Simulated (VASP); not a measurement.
# SiC (Moissanite 3C) (F-43m) in VASP: further runs

One crystal, SiC (Moissanite 3C), is run at these levels: PBE; tasks: elastic constants, phonon dispersion, band structure.

Everything below comes from runs of VASP 6.6.1. Logs are shortened: lines on timing, memory, paths and dates and some standing lists are left out, and cuts for length are marked.

**Experimental background.**

“Insight into the structural, elastic and electronic properties of a new orthorhombic 6O-SiC polytype”, 2020, pmc:7200658 quotes, for a bulk crystal of SiC: band gap 2.4 eV (indirect).

The runs below are set against these values where they give the same quantity.

**1. The crystal as given**

It takes space group F-43m (No. 216, cubic). The conventional cell has a = 4.378 Å, b = 4.378 Å, c = 4.378 Å, α = 90.00°, β = 90.00°, γ = 90.00°. Si (site symmetry -43m) is surrounded by 4 C at 1.90 Å. Around C (site symmetry -43m) lie 4 Si at 1.90 Å.

**2. Elastic constants, PBE**

POSCAR

```
SiC
1.0
    0.0000000000      2.1892433624      2.1892433624
    2.1892433624      0.0000000000      2.1892433624
    2.1892433624      2.1892433624      0.0000000000
  Si              C
     1     1
Direct
     0.0000000000000000    0.0000000000000000    0.0000000000000000
     0.2500000000000000    0.2500000000000000    0.2500000000000000
```

INCAR.step1

```
SYSTEM = SiC
PREC     = Accurate       ! precision mode
ENCUT    = 600            ! plane-wave cutoff, eV
EDIFF    = 1E-8           ! SCF threshold, eV
ISMEAR   = 0              ! smearing method
SIGMA    = 0.03           ! smearing width, eV
LREAL    = .FALSE.        ! projectors in reciprocal space
LASPH    = .TRUE.         ! aspherical terms in the spheres
NELM     = 80             ! most SCF steps
ALGO     = Normal         ! electronic algorithm
ISIF     = 3              ! what is computed and relaxed
LWAVE    = .FALSE.        ! write WAVECAR
LCHARG   = .FALSE.        ! write CHGCAR
GGA      = PE             ! functional
IBRION   = 2              ! ionic algorithm
NSW      = 40             ! ionic steps
EDIFFG   = -0.002         ! ionic threshold
```

INCAR.step2

```
SYSTEM = SiC
PREC     = Accurate       ! precision mode
ENCUT    = 600            ! plane-wave cutoff, eV
EDIFF    = 1E-8           ! SCF threshold, eV
ISMEAR   = 0              ! smearing method
SIGMA    = 0.03           ! smearing width, eV
LREAL    = .FALSE.        ! projectors in reciprocal space
LASPH    = .TRUE.         ! aspherical terms in the spheres
NELM     = 80             ! most SCF steps
ALGO     = Normal         ! electronic algorithm
ISIF     = 3              ! what is computed and relaxed
LWAVE    = .FALSE.        ! write WAVECAR
LCHARG   = .FALSE.        ! write CHGCAR
GGA      = PE             ! functional
IBRION   = 6              ! ionic algorithm
NFREE    = 2            
POTIM    = 0.015          ! step
NSW      = 1              ! ionic steps
```

KPOINTS

```
regular mesh
0
G
  10 10 10
  0 0 0
```

Potentials or basis: VASP PAW PBE potentials, release 64 (Si, C).

Launch:

```sh
$ cat potpaw_PBE.64/Si/POTCAR potpaw_PBE.64/C/POTCAR > POTCAR
$ cp INCAR.step1 INCAR
$ mpirun -np 1 vasp_std > vasp.out
$ cp CONTCAR POSCAR
$ cp INCAR.step2 INCAR
$ mpirun -np 1 vasp_std > vasp.out
```

OUTCAR:

```text
SYSTEM = SiC
   PREC = Accurate
   ENCUT = 600
   EDIFF = 1E-8
   ISMEAR = 0
   LREAL = .FALSE.
   LASPH = .TRUE.
   NELM = 80
   ISIF = 3
   GGA = PE
   IBRION = 6
   NFREE = 2
   POTIM = 0.015
   NSW = 1

 ion  position               nearest neighbor table
   1  0.000  0.000  0.000-   2 1.90   2 1.90   2 1.90   2 1.90
   2  0.250  0.250  0.250-   1 1.90   1 1.90   1 1.90   1 1.90

  LATTYP: Found a face centered cubic cell.
 ALAT       =     4.3784867248

  Lattice vectors:

 A1 = (   0.0000000000,   2.1892433624,   2.1892433624)
 A2 = (   2.1892433624,   0.0000000000,   2.1892433624)
 A3 = (   2.1892433624,   2.1892433624,   0.0000000000)

Analysis of symmetry for initial positions (statically):
=====================================================================
 Subroutine PRICEL returns:
 Original cell was already a primitive cell.

 Routine SETGRP: Setting up the symmetry group for a
 face centered cubic supercell.

 Subroutine GETGRP returns: Found 24 space group operations
 (whereof 24 operations were pure point group operations)
 out of a pool of 48 trial point group operations.

The static configuration has the point symmetry T_d .

Analysis of symmetry for dynamics (positions and initial velocities):
=====================================================================
 Subroutine PRICEL returns:
 Original cell was already a primitive cell.

 Routine SETGRP: Setting up the symmetry group for a
 face centered cubic supercell.

 Subroutine GETGRP returns: Found 24 space group operations
 (whereof 24 operations were pure point group operations)
 out of a pool of 48 trial point group operations.

The dynamic configuration has the point symmetry T_d .

 Subroutine INISYM returns: Found 24 space group operations
 (whereof 24 operations are pure point group operations),
 and found     1 'primitive' translations

----------------------------------------------------------------------------------------

                                     Primitive cell

  volume of cell :      20.9852

  direct lattice vectors                    reciprocal lattice vectors
     0.000000000  2.189243362  2.189243362    -0.228389410  0.228389410  0.228389410
     2.189243362  0.000000000  2.189243362     0.228389410 -0.228389410  0.228389410
     2.189243362  2.189243362  0.000000000     0.228389410  0.228389410 -0.228389410

  length of vectors
     3.096057654  3.096057654  3.096057654     0.395582062  0.395582062  0.395582062

  position of ions in fractional coordinates (direct lattice)
     0.000000000  0.000000000  0.000000000
     0.250000000  0.250000000  0.250000000

  ion indices of the primitive-cell ions
   primitive index   ion index
                 1           1
                 2           2

----------------------------------------------------------------------------------------

 KPOINTS: regular mesh

Automatic generation of k-mesh.
 Grid dimensions read from file:
 generate k-points for:   10   10   10

 Generating k-lattice:

[... 110 lines left out ...]
  free energy    TOTEN  =       -15.06218258 eV

  energy without entropy =      -15.06218258  energy(sigma->0) =      -15.06218258

------------------------ aborting loop because EDIFF is reached ----------------------------------------

  FORCE on cell =-STRESS in cart. coord.  units (eV):
  Direction    XX          YY          ZZ          XY          YZ          ZX
  --------------------------------------------------------------------------------------
  -------------------------------------------------------------------------------------
  Total       -0.0005692     -0.0005692     -0.0005692      0.0000000      0.0000000      0.0000000
  in kB       -0.0434563     -0.0434563     -0.0434563      0.0000000      0.0000000      0.0000000
  external PRESSURE =      -0.0434563 kB  Pullay stress =       0.0000000 kB
[... 89 lines left out ...]
  FREE ENERGIE OF THE ION-ELECTRON SYSTEM (eV)
  ---------------------------------------------------
  free  energy   TOTEN  =       -15.0565279942 eV

  energy  without entropy=      -15.0565279942  energy(sigma->0) =      -15.05652799

[... ionic steps 4 to 14 ...]

--------------------------------------- Ionic step       15  -------------------------------------------

 number of electron       8.0000000 magnetization

------------------------ aborting loop because EDIFF is reached ----------------------------------------
[... 67 lines left out ...]
--------------------------------------- Ionic step       17  -------------------------------------------

 number of electron       8.0000000 magnetization

 Free energy of the ion-electron system (eV)
  ---------------------------------------------------
  ext. energy  EPLUGINS =         0.00000000
  ---------------------------------------------------
  free energy    TOTEN  =       -15.06009004 eV

  energy without entropy =      -15.06009004  energy(sigma->0) =      -15.06009004

 E-fermi :   8.2075     XC(G=0): -11.2948

 val. band max:        8.0196688705   @ k =   0.0000   0.0000   0.0000
 cond. band min:       9.3188366847   @ k =   0.5000   0.5000   0.0000
 fundamental gap:      1.2991678143
 Fermi energy:         8.2075022959

 k-point     1 :       0.0000    0.0000    0.0000
  band No.  band energies     occupation
      1      -7.3441      2.00000
      2       7.8771      2.00000
      3       7.9496      2.00000
      4       8.0197      2.00000
      5      14.0169      0.00000
      6      15.1299      0.00000
      7      15.1598      0.00000
      8      15.1917      0.00000
[... 243 lines left out ...]
 k-point    24 :       0.4000    0.3000    0.0000
  band No.  band energies     occupation
      1      -4.2385      2.00000
      2       2.3627      2.00000
      3       4.8524      2.00000
      4       5.3468      2.00000
      5      10.8034      0.00000
      6      13.5159      0.00000
      7      19.4244      0.00000
      8      19.7735      0.00000

 [... further k-points ...]

------------------------ aborting loop because EDIFF is reached ----------------------------------------

  FORCE on cell =-STRESS in cart. coord.  units (eV):
  Direction    XX          YY          ZZ          XY          YZ          ZX
  --------------------------------------------------------------------------------------
  -------------------------------------------------------------------------------------
  Total       -0.0006674      0.0043683      0.0043683      0.0000000      0.1139516      0.0000000
  in kB       -0.0509574      0.3335096      0.3335096      0.0000000      8.6999912      0.0000000
  external PRESSURE =       0.2053539 kB  Pullay stress =       0.0000000 kB
[... 17 lines left out ...]
  FREE ENERGIE OF THE ION-ELECTRON SYSTEM (eV)
  ---------------------------------------------------
  free  energy   TOTEN  =       -15.0600900356 eV

  energy  without entropy=      -15.0600900356  energy(sigma->0) =      -15.06009004

 INTERNAL STRAIN TENSORS FROM STRAINED CELLS
 ============================================

 INTERNAL STRAIN TENSOR FOR ION    1 for displacements in x,y,z  (eV/Angst):
          X           Y           Z          XY          YZ          ZX
  --------------------------------------------------------------------------------
  x     0.00000     0.00000    -0.00000    -0.00000     7.59575     0.00000
  y    -0.00000     0.00000    -0.00000    -0.00000     0.00000     7.59589
  z    -0.00000     0.00000    -0.00000     7.59581     0.00000     0.00000

 INTERNAL STRAIN TENSORS FROM DISPLACED ATOMS
 ============================================

 INTERNAL STRAIN TENSOR FOR ION    1 for displacements in x,y,z  (eV/Angst):
          X           Y           Z          XY          YZ          ZX
  --------------------------------------------------------------------------------
  x     0.00000     0.00000     0.00000     0.00000     7.59179     0.00000
  y     0.00000    -0.00000     0.00000     0.00000     0.00000     7.59179
  z     0.00000     0.00000     0.00000     7.59179     0.00000     0.00000

 INTERNAL STRAIN TENSOR FOR ION    2 for displacements in x,y,z  (eV/Angst):
          X           Y           Z          XY          YZ          ZX
  --------------------------------------------------------------------------------
  x     0.00000    -0.00000    -0.00000     0.00000    -7.59364     0.00000
  y     0.00000     0.00000     0.00000     0.00000     0.00000    -7.59364
  z    -0.00000    -0.00000     0.00000    -7.59364     0.00000     0.00000

 Eigenvectors and eigenvalues of the dynamical matrix
 ----------------------------------------------------

   1 f  =   23.243288 THz   146.041888 2PiTHz  775.312643 cm-1    96.126473 meV
             X         Y         Z           dx          dy          dz
      0.000000  0.000000  0.000000     0.000000    0.547330    0.000000
      1.094622  1.094622  1.094622     0.000000   -0.836917    0.000000
[... 21 lines left out ...]
   6 f/i=    0.000366 THz     0.002303 2PiTHz    0.012225 cm-1     0.001516 meV
             X         Y         Z           dx          dy          dz
      0.000000  0.000000  0.000000     0.000000    0.000000    0.836917
      1.094622  1.094622  1.094622     0.000000    0.000000    0.547330

--------------------------------------------------------------------------------------------------------

 ELASTIC MODULI CONTR FROM IONIC RELAXATION (kBar)
 Direction    XX          YY          ZZ          XY          YZ          ZX
 --------------------------------------------------------------------------------
 XX          -0.0000      0.0000      0.0000     -0.0000      0.0000      0.0000
 YY           0.0000     -0.0000     -0.0000     -0.0000     -0.0000      0.0000
 ZZ           0.0000     -0.0000     -0.0000      0.0000     -0.0000      0.0000
 XY          -0.0000     -0.0000      0.0000   -236.6686     -0.0000     -0.0000
 YZ           0.0000     -0.0000     -0.0000     -0.0000   -236.6686     -0.0000
 ZX           0.0000      0.0000      0.0000     -0.0000     -0.0000   -236.6686
 --------------------------------------------------------------------------------

 TOTAL ELASTIC MODULI (kBar)
 Direction    XX          YY          ZZ          XY          YZ          ZX
 --------------------------------------------------------------------------------
 XX        3828.6510   1266.5423   1266.5423     -0.0000     -0.0000     -0.0000
 YY        1266.5423   3828.6510   1266.5423      0.0000     -0.0000      0.0000
 ZZ        1266.5423   1266.5423   3828.6510      0.0000     -0.0000      0.0000
 XY          -0.0000      0.0000      0.0000   2406.7229     -0.0000     -0.0000
 YZ          -0.0000     -0.0000     -0.0000     -0.0000   2406.7229     -0.0000
 ZX          -0.0000      0.0000      0.0000     -0.0000     -0.0000   2406.7229
 --------------------------------------------------------------------------------
```

Run time: 8.5 min. Hardware: 1 thread of AMD EPYC 7R13 (Zen 3), shared host; peak memory 0.23 GiB.

What came out:

| Quantity | Value |
| --- | --- |
| Elastic constants C11, C12, C44 | 383, 127, 241 GPa |
| Voigt bulk modulus | 212 GPa |
| Highest phonon frequency at Γ, LO-TO splitting left out | 775 cm⁻¹ |

Phonon frequencies in cm⁻¹ (negative: imaginary):
| q point | frequencies |
| --- | --- |
| (0.000, 0.000, 0.000) | 0 0 0 775 775 775 |

Elastic tensor in Voigt notation (GPa, in the Cartesian axes of the cell as first typed):
```
383 127 127   0   0   0
127 383 127   0   0   0
127 127 383   0   0   0
  0   0   0 241   0   0
  0   0   0   0 241   0
  0   0   0   0   0 241
```

Clamped-ion elastic tensor (GPa):
```
383 127 127   0   0   0
127 383 127   0   0   0
127 127 383   0   0   0
  0   0   0 264   0   0
  0   0   0   0 264   0
  0   0   0   0   0 264
```

[end of part 1 of 2]
